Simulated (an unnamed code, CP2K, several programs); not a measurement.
Energy against volume for a 7-atom cell of K4BeP2 started from a crystallographic database, at fixed shape and fractional coordinates, computed by several methods (PBE and r2SCAN, where shown, with plane waves in the unnamed code); the cell shown is that of r2SCAN. With free coordinates or axes held, a curve is too stiff, and on another method's shape its minimum isn't the method's own volume. It is trigonal, R-3m (No. 166); a = 5.568 Å, c = 25.156 Å in the conventional setting, 32.17 Å³ an atom. K is surrounded by 3 P at 3.34 Å and 3 Be at 3.40 Å; K is surrounded by 4 P at 3.26–3.42 Å; Be is surrounded by 2 P at 1.99 Å and 6 K at 3.40 Å; P is surrounded by 1 Be at 1.99 Å and 7 K at 3.26–3.42 Å. (Simulation; spin polarisation is off.) Energies count from each curve's lowest point; fits are third-order Birch-Murnaghan.

Space group R-3m:H (No. 166). a = 5.568 Å, b = 5.568 Å, c = 25.156 Å, α = 90.00°, β = 90.00°, γ = 120.00°

| atom | site | symmetry | x | y | z |
| --- | --- | --- | --- | --- | --- |
| K | 6c | 3m | 0.6667 | 0.3333 | 0.7100 |
| K | 6c | 3m | 0.3333 | 0.6667 | 0.8752 |
| Be | 3a | -3m | 0.0000 | 0.0000 | 0.0000 |
| P | 6c | 3m | 0.3333 | 0.6667 | 0.7456 |

PBE/SZV (CP2K), on the shape of the cell shown:
```tsv
V (Å³/atom)	E (meV/atom)
28.308	277.51
30.238	167.50
32.168	90.28
34.098	36.21
36.028	0.00
```
This method gives a far smaller gap than DFT in a full basis, or none.
The lowest point is an end point, so the minimum isn't bracketed.

light PBE (260 eV, its own mesh), on the shape of the cell shown:

| V (Å³/atom) | E (meV/atom) |
| --- | --- |
| 29.595 | 26.04 |
| 30.881 | 8.42 |
| 32.168 | 0.00 |
| 33.455 | 0.97 |
| 34.742 | 9.37 |
| 36.028 | 20.74 |

The points scatter about a smooth fit, as a low cutoff and a light mesh can make them, so no fit is quoted.

PBE, on the shape of its own relaxed cell:
```tsv
V (Å³/atom)	E (meV/atom)
30.712	8.84
31.692	2.10
32.672	0.00
33.652	1.89
34.633	7.22
```
V₀ = 32.67 Å³ an atom and B₀ = 22 GPa.

Question: PBE/DZVP (CP2K), on the shape of the cell shown, gives
```csv
V (Å³/atom),E (meV/atom)
28.308,56.40
30.238,16.81
32.168,0.19
34.098,0.00
36.028,12.02
```
What equilibrium volume and bulk modulus follow?

Answer: V₀ = 33.12 Å³ an atom and B₀ = 20 GPa.

Question: r2SCAN, on the shape of its own relaxed cell, gives
```csv
V (Å³/atom),E (meV/atom)
30.238,9.43
31.203,2.25
32.168,0.00
33.133,1.98
34.098,7.60
```
What equilibrium volume and bulk modulus follow?

Answer: V₀ = 32.17 Å³ an atom and B₀ = 23 GPa.

Wall time of the runs with 7 atoms in the input, where recorded: PBE single point in the unnamed code (11 runs), 0.76 to 6 s each; r2SCAN single point in the unnamed code (5 runs), 8.2 to 12 s each. They ran on 2 threads of Arm Neoverse V1. Each time covers all that its run computed. The hosts were shared, and the unnamed code was a development build.
